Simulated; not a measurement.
**Does relaxation matter for the field gradients of MoS2?**

Start: a Materials Project structure (computed, not necessarily an observed phase), taken as it stands.

Space group P6_3/mmc (No. 194); a = 3.1854, c = 13.1784 Å, γ = 120.00°.

```
site  Wyckoff  site symmetry       x       y       z
  Mo       2b           -6m2  0.0000  0.0000  0.2500
   S       4f            3m.  0.3333  0.6667  0.3677
```

One atom of each set is listed.

Level of theory: DFT, PBE, plane waves and PAW, scalar-relativistic, collinear spin, 420 eV cutoff, Γ-centred 11×11×3 k-points, Fermi–Dirac smearing 0.02 eV. Start moments as typed (μB): 2 on each Mo, none on the rest.

The largest force at the start is 0.16 eV/Å. Relaxing the ions at fixed cell moves them by 0.008 Å at most (atom 3, S) and 0.007 Å rms.

```tsv
site	moved (Å)	first shell before	first shell after	V_zz before (10²¹ V/m²)	η before
Mo	0.000	6 S at 2.41 Å	6 S at 2.41 Å	-7.87	0.00
S	0.008	3 Mo at 2.41 Å	3 Mo at 2.41 Å	-5.74	0.00
```

Problem. What are V_zz and η after the relaxation?

Solution. 

```
site  V_zz after  η after  change of V_zz
  Mo       -7.65     0.00           +0.22
   S       -5.59     0.00           +0.15
```

The largest change of V_zz is on Mo, from -7.87 to -7.65. In per cent, |V_zz| changes by -3 on Mo, -2 on S (all sites that start above 0.5).

Without spin–orbit coupling (the program notes it for Mo) the gradients can shift by some per cent, and by up to a factor of two, as the program warns. The start moments die out, and the run ends without spin.

Time and hardware: of two timed runs behind this (inputs of 6 atoms), the shorter took 4.2 s of wall time and the longer 8.4 s, on 4 threads of Intel Xeon 6975P-C (Granite Rapids). Launch command: `dft run input.yaml --threads 4 --pin off --max-ram 8192MiB --backend cpu --events-out ev --progress --plain --runs-dir out`. The hosts were shared with other jobs. The program was a development build.
